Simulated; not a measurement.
**Random displacements in ScAl**

Level of theory: DFT r2SCAN, scalar-relativistic, plane waves, PAW. Cutoff 500 eV, Γ-centred 12×12×12 k-points, Gaussian smearing of 0.15 eV. No spin polarisation. Energies are free energies at this smearing, counted from the undisturbed cell; pressure is positive in compression.

Zero of the scan (relaxed at this level; it needn't be the usual structure):

```yaml
crystal:
  lattice:
    - [-3.36910, 3.36910, 3.36910]
    - [3.36910, -3.36910, 3.36910]
    - [3.36910, 3.36910, -3.36910]
  atoms:
    - { symbol: Sc, position: [0.50000, 0.50000, 0.50000] }
    - { symbol: Sc, position: [0.00000, 0.00000, 0.50000] }
    - { symbol: Sc, position: [0.00000, 0.50000, 0.00000] }
    - { symbol: Sc, position: [0.50000, 0.00000, 0.00000] }
    - { symbol: Al, position: [0.00000, 0.50000, 0.50000] }
    - { symbol: Al, position: [0.50000, 0.00000, 0.50000] }
    - { symbol: Al, position: [0.50000, 0.50000, 0.00000] }
    - { symbol: Al, position: [0.00000, 0.00000, 0.00000] }
```

The atoms are displaced (Å, in the unstrained cell):

```tsv
atom	ux	uy	uz
Sc1	0.147	0.317	0.399
Sc2	0.033	-0.143	0.206
Sc3	-0.110	-0.041	-0.294
Sc4	-0.325	0.584	-0.024
Al5	0.261	-0.574	-0.594
Al6	-0.014	-0.077	-0.174
Al7	0.015	0.238	-0.050
Al8	-0.008	-0.304	0.531
```

The cell is not strained.

**Question.** What are the energy change, the stress and the forces?

**Answer.** ΔE = 1050.4 meV/atom; stress (xx, yy, zz, yz, xz, xy; compression positive) (24.70, 12.52, 7.48, 2.61, -4.73, -11.76) GPa.
```csv
atom,Fx (eV/Å),Fy,Fz
Sc1,8.81,-5.93,-6.17
Sc2,-0.80,0.62,1.34
Sc3,2.71,-1.25,2.71
Sc4,0.35,-3.88,-0.91
Al5,-8.35,6.10,5.93
Al6,-0.07,0.07,0.25
Al7,-0.77,-0.57,-2.07
Al8,-1.89,4.84,-1.07
```

Cost: 1 run of about 11 core-minutes, on Oxide Virtual Turin-like Processor (Zen 5) (shared hosts).